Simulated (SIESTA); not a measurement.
# NbB2 under changes of volume

One of the cells (9.089 Å³/atom); the others are scaled copies at fixed shape and fractional positions:

```
CELL_PARAMETERS angstrom
3.08600 0.00000 0.00000
-1.54300 2.67255 0.00000
0.00000 0.00000 3.30600
ATOMIC_POSITIONS crystal
Nb 0.00000 0.00000 0.00000
B 0.66667 0.33333 0.50000
B 0.33333 0.66667 0.50000
```

```yaml
Program: SIESTA 5.4.2
Functional: AM05
Potentials_or_basis: PseudoDojo 0.4 standard (PBEsol files)
Basis: DZP (energy shift 0.002 Ry; radii capped at 9.5 bohr)
Grid_cutoff: 800 Ry
Energy_shift: 0.002 Ry
k_mesh: 10 × 10 × 8
Occupations: fermi-dirac, width 0.05 eV
Spin: no spin polarisation
```

```csv
volume (Å³/atom),energy over the lowest point (meV/atom),pressure (GPa)
8.543,41.78,24.0
8.725,?,?
8.907,5.72,8.4
9.089,0.00,1.8
9.271,1.55,-4.4
9.452,9.81,-9.9
9.634,23.97,-14.8
```

Problem. What does the run at 8.725 Å³/atom give?

Solution. Energy over the lowest point 19.34 meV/atom; pressure 15.8 GPa.

Worked out: A Birch-Murnaghan fit of order 3 (a polynomial in V^(-2/3)) to the other rows has its minimum at 9.14 Å³/atom with B0 = V·E''(V) = 313 GPa and B' = 3.6 at fixed shape and positions, which overstates the stiffness. It gives 19.36 meV/atom at 8.725 Å³/atom, against the run's 19.34, and -dE/dV = 15.8 GPa, against 15.8.

Energies are extrapolated to zero smearing.

Caveats: semicore shells carry a single zeta, which can move pressures by several GPa and volumes by a few percent; the potentials were made for another functional, which shifts forces and pressure; the basis of atomic orbitals isn't converged, which shifts pressures, moduli and gaps.

Run times: 7 timed runs behind this (AM05 single point; inputs of 3 atoms) took 3.8 to 4.8 min of wall time each (median 4.4 min), on one thread of Arm Neoverse V1. Launch command of the longest: `siesta NbB2.fdf > NbB2.out 2>&1`. The hosts were shared, so the times are rough.
